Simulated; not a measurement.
# Perturbing LiNbO3

Base: a COD entry whose atoms were relaxed with PBE, the cell held.

```xyz
10
Lattice="2.5689 1.4832 4.4996 -2.5689 1.4832 4.4996 0.0000 -2.9663 4.4996" Properties=species:S:1:pos:R:3 pbc="T T T"
Li    0.0000    0.0000   10.1240
Li    0.0000    0.0000    3.3747
Nb    0.0000    0.0000    6.7494
Nb    0.0000    0.0000    0.0000
O    -0.6601    1.4832    7.8742
O    -0.9544   -1.3132    7.8742
O     1.6145   -0.1699    7.8742
O     0.9544    1.3132    5.6245
O     0.6601   -1.4832    5.6245
O    -1.6145    0.1699    5.6245
```

Atoms are numbered from 1 in the order listed; like atoms form one site, named after its first atom.

Level of theory: DFT, PBE, plane waves and PAW, scalar-relativistic, 420 eV cutoff, Γ-centred 7×7×7 k-points, Fermi–Dirac smearing 0.02 eV.

**Question.** Variant: z compressed by 3 %, ions relaxed. What happens to the gradients (10²¹ V/m²)?

**Answer.** 

| site | atoms | V_zz base | η base | V_zz variant | η variant |
| --- | --- | --- | --- | --- | --- |
| Li | 1, 2 | 0.27 | 0.00 | 0.28 | 0.00 |
| Nb | 3, 4 | 0.22 | 0.00 | 2.64 | 0.00 |
| O | 5, 6, 7, 8, 9, … | 0.78 | 0.65 | -0.68 | 0.91 |

The largest change of V_zz along a kept axis is on Nb, from 0.22 to 2.64. On O the largest principal value lies along another axis in the second run, so the two V_zz can't be compared directly.

This high-symmetry form of LiNbO3 is unstable when cold, to polar shifts of Li and Nb. The symmetry of the cell holds that distortion back, wholly or in part, and it would change the field gradients, the more the larger the distortion. Without spin–orbit coupling (the program notes it for Nb) the gradients can shift by some per cent, and by up to a factor of two, as the program warns. With these PAW files V_zz is typically within 2 to 3 % of all-electron values, but misses above 10 % occur on Li.
For the base: At this cell the PBE pressure is 9 GPa, so with PBE the cell would grow if it were relaxed.
For the variant: At this changed cell the PBE pressure is 15 GPa.

Of two timed runs behind this (inputs of 10 atoms), the shorter took 8.9 s of wall time and the longer 11 s, on 4 threads of Arm Neoverse V1. Launch command: `dft run input.yaml --threads 4 --pin off --max-ram 8192MiB --backend cpu --events-out ev --progress --plain --runs-dir out`. The hosts were shared, and the program was a development build.
